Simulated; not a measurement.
This script makes an equation of state with a fit of LiMg, space group C2/m with the program, Python API.

`limg_eos.py`:
```python
"""Energy against volume for LiMg, with a fit."""

import warnings

import dft as az
import numpy as np
from scipy.optimize import curve_fit

vectors0 = np.array([
    [5.439395, -1.687697, 0.0],
    [5.439395, 1.687697, 0.0],
    [-2.192954, 0.0, 4.38128],
])
sites = [
    ("Li", (0.366701, 0.366701, 0.616459)),
    ("Li", (0.633299, 0.633299, 0.383541)),
    ("Mg", (0.115396, 0.115396, 0.864545)),
    ("Mg", (0.884604, 0.884604, 0.135455)),
]


def crystal_on(cell):
    crystal = az.Crystal(lattice=az.Lattice.of(cell))
    for symbol, position in sites:
        crystal = crystal.atom(symbol, position)
    return crystal

def vinet(v, e0, v0, b0, b1):
    eta = (v / v0) ** (1 / 3)
    return e0 + 2 * b0 * v0 / (b1 - 1) ** 2 * (2 - (5 + 3 * b1 * (eta - 1) - 3 * eta) * np.exp(-1.5 * (b1 - 1) * (eta - 1)))

warnings.simplefilter("ignore", az.DeckWarning)

# scale the volume, keep shape and fractions
volumes, energies, pressures = [], [], []
for scale in np.linspace(0.94, 1.06, 7):
    cell = vectors0 * scale ** (1 / 3)
    base = (
        crystal_on(cell).calculation()
        .functional("r2scan")
        .occupations("Fermi-Dirac", width=150 * az.meV)
        .pseudopotentials("paw")
        .basis(600)
        .kpoints(7, 7, 5)
        .stress()
    )
    r = base.run().report
    volumes.append(abs(np.linalg.det(cell)) / len(sites))
    energies.append(r["free_energy_ev"] / len(sites))
    pressures.append(np.trace(r["stress_gpa"]) / 3)
    print(f"V = {volumes[-1]:8.4f} A^3/atom  F = {energies[-1]:.5f} eV/atom  P = {pressures[-1]:8.3f} GPa")

guess = (min(energies), volumes[int(np.argmin(energies))], 0.5, 4.5)
(e0, v0, b0, b1), _ = curve_fit(vinet, np.array(volumes), np.array(energies), p0=guess, maxfev=20000)
print(f"Vinet fit: V0 = {v0:.4f} A^3/atom, B0 = {160.21766 * b0:.1f} GPa, B1 = {b1:.2f}")
print("largest residual", round(1000 * float(np.abs(vinet(np.array(volumes), e0, v0, b0, b1) - energies).max()), 3), "meV/atom")
```

Its results, one of them left out:

| V (Å³/atom) | F less the lowest row shown (meV/atom) |
| --- | --- |
| 18.904 | 10.31 |
| 19.306 | 5.32 |
| 19.708 | 2.04 |
| 20.110 | 0.31 |
| 20.512 | 0.00 |
| 20.915 | ? |
| 21.317 | 3.13 |

What is the missing energy at 20.915 Å³ an atom?

A third-order Birch-Murnaghan fit, E = E0 + (9 V0 B0 / 16) [(t - 1)³ B' + (t - 1)² (6 - 4t)] with t = (V0/V)^(2/3), through the 6 rows shown gives V0 = 20.403 Å³, B0 = 26.7 GPa, B' = 3.72 and E0 = -0.05 meV. At V = 20.915 Å³, t = 0.98363, and the fit interpolates to 0.98 meV. The run gave 0.98 meV, a miss of 0.00 meV.

Reading the output:
- Shape and fractional positions are held along the curve, so the bulk modulus is an upper value where they are free to relax.
- For a metal this k-point mesh is coarse: on a finer one energies can move by several to tens of meV an atom and pressures by half a GPa or more, differences at one mesh by less.
- Within a few hundredths of an angstrom the cell has the higher group Imma; the lower one is a small distortion.
- Pressure is positive in compression.
- This cell is a computed structure, which may not be the phase found in nature.
- Wall time of the script: 100 s on 1 thread of Arm Neoverse V2 (shared host), peak memory 0.97 GiB.
